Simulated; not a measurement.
Runs of the program on HgTe. It takes space group P3_121 (No. 152, trigonal). Conventional cell: a = 4.655 Å, b = 4.655 Å, c = 10.423 Å, α = 90.00°, β = 90.00°, γ = 120.00°. Hg (site symmetry 2) is surrounded by 2 Te at 2.72 Å. Around Te (site symmetry 2) lie 2 Hg at 2.72 Å. Measurements of this composition are mostly on another form, of space group No. 216.

```tsv
task	level	cell	cutoff (eV)	points for each segment of the path	gap on the mesh (eV)	pressure (GPa)	relaxed volume (Å³/atom)	largest force (eV/Å)
band structure	LDA	as given	420	14	0.60	-3.2	-	0.12
band structure	PBE	as given	420	14	0.67	1.0	-	0.15
band structure	PBEsol	as given	420	14	0.63	-1.7	-	0.03
band structure	r2SCAN	as given	500	14	(b)	-0.2	-	0.03
relaxation of cell and atoms	PBE	relaxed	420	-	0.62	0.0	33.56	-
relaxation of cell and atoms	LDA	relaxed	420	-	(a)	0.0	28.58	-
```

Alike in all rows: potentials or basis built-in PAW; no spin polarisation; k mesh 7 × 7 × 3; smearing fermi-dirac 0.05 eV.

Estimate the missing entries.

(a) 0.42; (b) 0.90.

Caveats: spin-orbit coupling is left out, which moves the levels of the heavy elements; the PAW data sets come from PBE, with cores solved anew for the run's functional, which leaves a small shift of forces and pressure (some runs); odd divisions of the mesh miss points on the zone boundary, where band edges often lie, so the gap on the mesh can be too wide (some runs); the plane-wave basis is chosen anew once the cell has moved, so the energies of steps on either side of that aren't comparable (some runs).

A k mesh can miss the band edges, and the runs leave out spin-orbit coupling on Hg, Te.

Wall time of the runs with 6 atoms in the input: PBE cell relaxation, 60 s; PBEsol band structure, 64 s; PBE band structure, 65 s; LDA cell relaxation, 97 s; LDA band structure, 1.9 min; r2SCAN band structure, 3 min. They ran on one thread of Intel Xeon at 2.3 GHz. Launch command: `dft run input.yaml --threads 1 --pin off --max-ram 3584MiB --backend cpu --events-out ev --progress --plain --runs-dir out`. Each time covers all that its run computed. The hosts were shared, and the program was a development build.
